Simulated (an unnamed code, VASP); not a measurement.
# Two plane-wave programs on YN

```
Y N
1.0
     4.03987    0.00000    0.00000
    -2.01993    3.49863    0.00000
     0.00000    0.00000    4.92983
Y N
2 2
Direct
  0.33333 0.66667 0.75000
  0.66667 0.33333 0.25000
  0.33333 0.66667 0.25000
  0.66667 0.33333 0.75000
```

The cell comes from a database or a generator and needn't be the stable form of this composition.

Alike in both runs: task single point; functional PBE; dispersion D4; k mesh 6 × 6 × 5; no spin polarisation.

```csv
,VASP,unnamed code
version,VASP 6.6.1,unnamed code
potentials or method,"VASP PAW PBE potentials, release 64 (Y_sv, N)","plane waves, PAW"
plane-wave cutoff (eV),520,420
occupations,"gaussian, width 0.01 eV",fixed
valence electrons in the cell,32,32
```

VASP gave:

* gap on the k mesh at the Fermi level (eV): 0.74
* dispersion energy (meV/atom): -252.3

Problem. What did the unnamed code give for the same quantities?

Solution. gap on the k mesh at the Fermi level (eV): 0.74; dispersion energy (meV/atom): -252.4.

The unnamed code warned: «structure_snapped_to_symmetry».

Caveats: an odd mesh through Γ misses points on the zone boundary, where band edges often lie. Expect the measured gap to be larger: semilocal functionals such as PBE lack the derivative discontinuity.
